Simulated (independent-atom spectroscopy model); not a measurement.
CaCuSb: calculated X-ray and electron spectroscopy data

Density 5.356 g/cm³ (from a cell in the Crystallography Open Database); formula mass 225 g/mol; mass fractions Ca 17.8 %, Cu 28.2 %, Sb 54.0 %.

**X-ray optical constants.** Calculated from Henke scattering factors for independent atoms, n = 1 − δ + iβ; rough below about 100 eV and near edges. The attenuation length counts photoabsorption alone, and no critical angle is given where β exceeds 0.3 δ.

| hν (eV) | δ | β | attenuation length (μm) | critical angle (°) |
| --- | --- | --- | --- | --- |
| 80.7 | 3.464e-02 | 5.368e-02 | 0.0228 | – |
| 110 | 3.664e-02 | 2.240e-02 | 0.0400 | – |
| 183.3 | 1.202e-02 | 5.253e-03 | 0.102 | – |
| 1253.6 | 5.519e-04 | 2.208e-04 | 0.356 | – |
| 1486.7 | 4.118e-04 | 1.242e-04 | 0.534 | – |
| 2160 | 2.001e-04 | 3.414e-05 | 1.34 | 1.15 |
| 3870 | 5.761e-05 | 4.190e-06 | 6.08 | 0.615 |
| 6403.8 | 2.364e-05 | 2.678e-06 | 5.75 | 0.394 |
| 8047.8 | 1.499e-05 | 1.156e-06 | 10.6 | 0.314 |
| 9251.7 | 1.125e-05 | 1.059e-06 | 10.1 | 0.272 |

The total electron density is 1.43 per Å³.

**Photon attenuation.** Mixture-rule values, computed from tabulated elemental coefficients (Elam et al. 2002): photoabsorption, coherent and incoherent scattering.

| hν (keV) | μ/ρ (cm²/g) | half-value layer (mm) | photo (%) | coherent (%) | incoherent (%) |
| --- | --- | --- | --- | --- | --- |
| 4.29 | 675.1 | 0.00192 | 99.4 | 0.6 | 0.0 |
| 5 | 638.7 | 0.00203 | 99.4 | 0.6 | 0.0 |
| 17.48 | 34.78 | 0.0372 | 96.6 | 3.1 | 0.3 |
| 18.6 | 29.37 | 0.0441 | 96.2 | 3.4 | 0.3 |
| 59.54 | 4.369 | 0.296 | 93.1 | 4.0 | 2.8 |
| 100 | 1.124 | 1.15 | 82.9 | 6.4 | 10.7 |
| 140.5 | 0.5021 | 2.58 | 69.5 | 7.8 | 22.7 |
| 300 | 0.1420 | 9.12 | 28.1 | 6.7 | 65.2 |
| 418 | 0.1034 | 12.5 | 15.8 | 4.8 | 79.4 |
| 661.7 | 0.07529 | 17.2 | 6.9 | 2.7 | 90.4 |

**Photoelectron survey.** Simulated without chemical shifts from Dirac-Slater cross sections, dipole angular factors and TPP-2M paths; analyser transmission is flat. The TPP-2M gap parameter is set to 0, which shortens the paths if the solid is an insulator. Listed are full shells bound by more than 14 eV, with kinetic energy above 150 eV and area above 1 % of the strongest (a doublet is listed only if both partners pass the cuts on binding and kinetic energy, and then whole if its stronger partner passes 1 %); Auger lines and the 2s levels of N, O and F are left out, and shallow levels are bands in real solids.

Conditions: photon energy 1486.7 eV, 45° between source and analyser.

```
binding energy (eV)  assignment  relative intensity
               25.4       Ca 3p                 4.3
               32.1    Sb 4d5/2                15.5
               33.3    Sb 4d3/2                10.8
               44.3       Ca 3s                 2.6
               75.1    Cu 3p3/2                13.0
               77.3    Cu 3p1/2                 6.8
               95.6       Sb 4p                22.0
              122.5       Cu 3s                 6.9
              153.2       Sb 4s                 6.0
              346.2    Ca 2p3/2                22.9
              349.7    Ca 2p1/2                11.7
              438.4       Ca 2s                15.4
              528.2    Sb 3d5/2               100.0
              537.5    Sb 3d3/2                68.6
              766.4    Sb 3p3/2                47.3
              812.7    Sb 3p1/2                21.9
              932.7    Cu 2p3/2                66.8
              940.0       Sb 3s                12.5
              952.3    Cu 2p1/2                33.7
             1096.7       Cu 2s                16.2
```

**X-ray fluorescence.** Simulated primary fluorescence of a thick homogeneous sample (Sherman equation, xraylib cascade cross sections); no secondary enhancement or detector response. Only a fixed set of main lines is modelled (Kα, Kβ; from Sc Lℓ, Lη, Lα, Lβ1-4,6,15, Lγ1-3; from Gd Mα and Mβ, which are rough), and Siegbahn partners within 80 eV are merged at their weighted mean. Lines under 1 keV or 0.3 % are left out.

Conditions: 12 keV photons, incidence 45°, take-off 45° from the surface.

```tsv
energy (keV)	assignment	relative intensity	depth (μm)
3.604	Sb Lα1,2	6.5	2.8
3.690	Ca Kα1,2	6.3	2.9
3.844	Sb Lβ1	3.9	3.2
3.915	Sb Lβ3,4	2.2	3.3
4.013	Ca Kβ1,3	0.93	3.4
4.101	Sb Lβ2,15	0.74	2.5
8.041	Cu Kα1,2	100.0	4.7
8.905	Cu Kβ1,3	15.9	5.6
```

The depth is the 1/e sampling depth of each line in this geometry.
